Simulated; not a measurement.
## TePb: pressure and energy less free atoms against volume scale

Results calculated with an electronic-structure code, not measured. Periodic Kohn-Sham DFT of a crystal at fixed atoms, scaled to volume_scale times the given cell; pressure positive in compression, energy less spherical unpolarised free atoms, largest_vzz the field gradient of largest size among the nuclei.

The cell before it is scaled or strained (space group Pm-3m, No. 221):
```
cell vectors (Å)
   4.0023     0.0000     0.0000
   0.0000     4.0023     0.0000
   0.0000     0.0000     4.0023
atoms (fractions of the cell vectors)
Te  0.50000  0.50000  0.50000
Pb  0.00000  0.00000  0.00000
```

Settings of every row: method all-electron LAPW; functional PBE; relativity scalar; k mesh 10x10x10; filling fermi-dirac; smearing width 0.08 eV; basis error target 1 meV/atom; nucleus gaussian.

Atom start moment: 0 on all atoms.

Limits: no spin-orbit coupling on heavy atoms; the cell comes from a prototype or a list of computed structures and needn't be the stable phase.

```csv
row,volume scale,V (Å³/atom),pressure (GPa),energy less free atoms (eV/atom)
1,0.9405,30.148,2.529,-3.5158
2,0.98,31.414,?,?
3,1,32.055,-0.228,-3.5286
4,1.02,32.696,-0.974,-3.5262
5,1.06,33.979,-2.245,-3.5131
```

Question: what pressure and energy less free atoms should row 2 give?

Worked fit of pressure. Take u = (V_r/V)^(2/3) − 1 with V_r = 32.376 Å³ an atom, which is twice the finite (Eulerian) strain; such expansions in the strain, on which the Birch-Murnaghan equation of state is built, carry the rest volume and the bulk modulus. The shown rows have u = 0.04868, 0.00666, -0.00654, -0.0317. Least squares give pressure = −0.6115 + 56.645 × u + 161.6 × u² GPa; a straight line predicts inner rows, each left out in turn, worse (root mean square 0.16 against 0.0021 GPa). The rows lie off it by 0.000, -0.001, 0.001, 0.000. The pressure vanishes at u = 0.0105, or V = 31.87 Å³ an atom, and there the bulk modulus at fixed shape and fractions is B = −V dP/dV = (2/3)(1 + u) dP/du = 40.4 GPa. The withheld row has u = 0.02031, so the fit gives −0.6115 + 56.645 × (0.02031) + 161.6 × (0.02031)² = 0.606 GPa.

The calculation gave 0.602 GPa. The fit lies 0.004 GPa (0.084 % of the column's range) above it; its largest miss of a shown row is 0.001 GPa.

Worked fit of energy less free atoms. Take u = (V_r/V)^(2/3) − 1 with V_r = 32.376 Å³ an atom, which is twice the finite (Eulerian) strain; such expansions in the strain, on which the Birch-Murnaghan equation of state is built, carry the rest volume and the bulk modulus. The shown rows have u = 0.04868, 0.00666, -0.00654, -0.0317. Least squares give energy less free atoms = −3.52777 − 0.1833 × u + 8.818 × u² eV/atom; a straight line predicts inner rows, each left out in turn, worse (root mean square 0.009 against 6e-06 eV/atom). All shown rows lie on it to the printed digit. Its lowest point lies at u = 0.0104, or V = 31.88 Å³ an atom, and the curvature there gives the bulk modulus at fixed shape and fractions, B = (4/9)(1 + u)² E″(u)/V = 40.2 GPa. The withheld row has u = 0.02031, so the fit gives −3.52777 − 0.1833 × (0.02031) + 8.818 × (0.02031)² = -3.5279 eV/atom.

The calculation gave -3.5279 eV/atom. The fit meets it to the printed digit.

Cost: 5 timed runs behind this (inputs of 2 atoms) needed 15 to 32 s of wall time each (median 15 s), on one thread of Arm Neoverse V2. Launch command: `dft run input.yaml --threads 1 --pin off --max-ram 2048MiB --backend cpu --events-out ev --progress --plain --runs-dir out`. The hosts were shared, and the program was a development build.
